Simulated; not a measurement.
Theory: DFT PBE, scalar-relativistic, plane waves, PAW. Settings: cutoff 420 eV, Γ-centred meshes spaced at most about 0.3 Å⁻¹, and about 0.25 Å⁻¹ or finer for metals (2π included), Gaussian smearing. No spin polarisation.

Temperature and zero-point effects are left out.

Compare these two cells of NaGa4, each relaxed at this level.

A.

```yaml
crystal:
  lattice:
    - [-2.13657, 2.13657, 5.66798]
    - [2.13657, -2.13657, 5.66798]
    - [2.13657, 2.13657, -5.66798]
  atoms:
    - { symbol: Na, position: [0.00000, 0.00000, 0.00000] }
    - { symbol: Ga, position: [0.38929, 0.38929, 0.00000] }
    - { symbol: Ga, position: [0.61071, 0.61071, 0.00000] }
    - { symbol: Ga, position: [0.75000, 0.25000, 0.50000] }
    - { symbol: Ga, position: [0.25000, 0.75000, 0.50000] }
```

B.

```yaml
crystal:
  lattice:
    - [3.02496, 0.00000, 0.00000]
    - [0.00000, 3.02496, 0.00000]
    - [0.00000, 0.00000, 11.10928]
  atoms:
    - { symbol: Na, position: [0.00000, 0.00000, 0.00000] }
    - { symbol: Ga, position: [0.50000, 0.50000, 0.78489] }
    - { symbol: Ga, position: [0.50000, 0.50000, 0.21511] }
    - { symbol: Ga, position: [0.00000, 0.00000, 0.38443] }
    - { symbol: Ga, position: [0.00000, 0.00000, 0.61557] }
```

Task: Which form is favoured at zero pressure, and by what margin per atom?

Result: A is lower, by 109 meV/atom. A has space group I4/mmm (No. 139), 20.7 Å³/atom and no gap on its mesh; B has space group P4/mmm (No. 123), 20.3 Å³/atom and no gap. Counting all near atoms (those within 1.25 times the shortest distance at each site; a plus sign parts nearer from farther groups; a slash parts the counts of unlike sites), A has Na 16, Ga 5/4+4 and B has Na 12, Ga 1+8/12. In A, Na has 8 Ga at 3.27 Å and 8 Ga at 3.55 Å; Ga on a site of symmetry 4mm is surrounded by 5 Ga at 2.51–2.66 Å and 4 Na at 3.27 Å; around Ga on a site of symmetry -4m2 lie 4 Ga at 2.66 Å, 4 Ga at 3.02 Å and 4 Na at 3.55 Å. In B, Na is surrounded by 4 Na at 3.02 Å and 8 Ga at 3.21 Å; around Ga on its first site lie 4 Ga at 2.85 Å, 4 Ga at 3.02 Å and 4 Na at 3.21 Å; Ga on its second site is surrounded by 1 Ga at 2.57 Å, 4 Ga at 2.85 Å and 4 Ga at 3.02 Å. Origin: A, reached from a cell as deposited in COD, among other starts; B, invented.

Cells relaxed within their symmetry can be saddle points.
